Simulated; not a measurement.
Sb on a Hf site in HfSiO4

Computed with a plane-wave PAW code (scalar-relativistic, PAW set soft_2): PBEsol, collinear spin where a state has unpaired electrons to hold, 420 eV cutoff, k-mesh 2×2×2.

The relaxed host crystal (Kohn–Sham gap 5.37 eV over the whole zone):

```yaml
crystal:
  lattice:
    - [-3.29101, 3.29101, 2.98307]
    - [3.29101, -3.29101, 2.98307]
    - [3.29101, 3.29101, -2.98307]
  atoms:
    - { symbol: Hf, position: [0.00000, 0.00000, 0.00000] }
    - { symbol: Hf, position: [0.75000, 0.25000, 0.50000] }
    - { symbol: Si, position: [0.25000, 0.75000, 0.50000] }
    - { symbol: Si, position: [0.50000, 0.50000, 0.00000] }
    - { symbol: O, position: [0.13333, 0.31813, 0.81521] }
    - { symbol: O, position: [0.06813, 0.75292, 0.68479] }
    - { symbol: O, position: [0.06813, 0.38333, 0.31521] }
    - { symbol: O, position: [0.50292, 0.31813, 0.18479] }
    - { symbol: O, position: [0.68187, 0.49708, 0.81521] }
    - { symbol: O, position: [0.61667, 0.93187, 0.68479] }
    - { symbol: O, position: [0.24708, 0.93187, 0.31521] }
    - { symbol: O, position: [0.68187, 0.86667, 0.18479] }
```

Supercell of 36 atoms, rows of the matrix [[-1,0,-1],[0,-1,-1],[-1,-1,1]] times the cell vectors; Sb on a Hf site at (0.000, 0.000, 0.000) in fractions of the cell above. Atoms are relaxed at the host's cell; charged cells sit in a uniform background. The cell loses 1 of its 6 Hf, so this is a heavily doped crystal.

Distances from the Sb atom (Å), by shell of the perfect crystal:

```csv
shell,perfect crystal,charge +1,charge 0
4 O,2.11,2.11,2.14
4 O,2.25,2.20,2.32
2 Si,2.98,2.99,3.01
```

| charge | moment of the cell (μB) | moment on Sb (μB) | gap of the cell on the mesh (eV) | carriers |
| --- | --- | --- | --- | --- |
| +1 | 0.00 | 0.00 | 1.54 | none in the bands |
| 0 | 0.50 | 0.10 | 0.00 | level in the gap, partly filled |

On this mesh the host's own supercell has a gap of 5.38 eV.

At charge 0 a level in the gap is left partly filled; a distortion or another spin state could split it and lower the energy.

Formation energy of the neutral defect: 8.04 eV, taking atoms from and to the elements' standard states (no corrections for gases), so it belongs to those chemical potentials alone.

Charge-transition levels, with point-charge and potential-alignment terms: (+1/0) lies 1.48 eV above the valence band top. Lowest charge for a Fermi level at the valence band top: +1, at mid gap: 0, at the conduction band bottom: 0 (among the charges +1, 0).

Caveats: semilocal functionals make gaps too small, which shifts levels too; small supercell, so energies and levels can be off by tenths of an eV; the atoms kept the symmetry of the start, so a distorted state could lie lower.

Cost: 6 of the runs behind this took 7.7 s to 1.7 min of wall time each (median 24 s), on 8 threads of Arm Neoverse V1. Of these: PBEsol single point (36 atoms), 7.7 s; PBEsol cell relaxation (12 atoms), 23 s; PBEsol relaxation (2 runs, 36 atoms), 26 to 55 s each; PBEsol phonon run, 1.7 min. Launch command: `dft run input.yaml --threads 8 --pin off --max-ram 16384MiB --backend cpu --events-out ev --progress --plain --runs-dir out`. Each time covers all that its run computed. The machines were shared, and the program was a development build.
